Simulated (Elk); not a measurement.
Hf: equation of state with PBEsol

Hf:

```
CELL_PARAMETERS angstrom
-1.80500 1.80500 1.80500
1.80500 -1.80500 1.80500
1.80500 1.80500 -1.80500
ATOMIC_POSITIONS crystal
Hf 0.00000 0.00000 0.00000
```

This isn't the form of Hf at room conditions, which is hcp.

| Item | Value |
| --- | --- |
| Program | Elk 11.2.3 (patched build) |
| Task | equation of state |
| Functional | PBEsol |
| Potentials or basis | APW+lo converged |
| rgkmax | 10 |
| k mesh | 10 × 10 × 10 |
| Occupations | fermi-dirac, width 0.05 eV |
| Spin | no spin polarisation |

* Equilibrium volume: 21.31 Å³/atom (rough: see the caveat)
* Bulk modulus: 109 GPa (rough)

Energy against volume, from the lowest point:
```csv
volume (Å³/atom),energy (meV/atom)
22.112,0.00
22.582,13.89
23.052,33.24
23.523,57.50
23.993,86.08
24.464,118.73
24.934,155.03
```

All runs of the series together: 3.7 min on 2 threads of Intel(R) Xeon(R) Platinum 8375C CPU @ 2.90GHz (Ice Lake) (shared host).

Caveat: the minimum lies near or beyond the end of the volumes run. Spin-orbit coupling is left out, which matters for the levels of Hf.
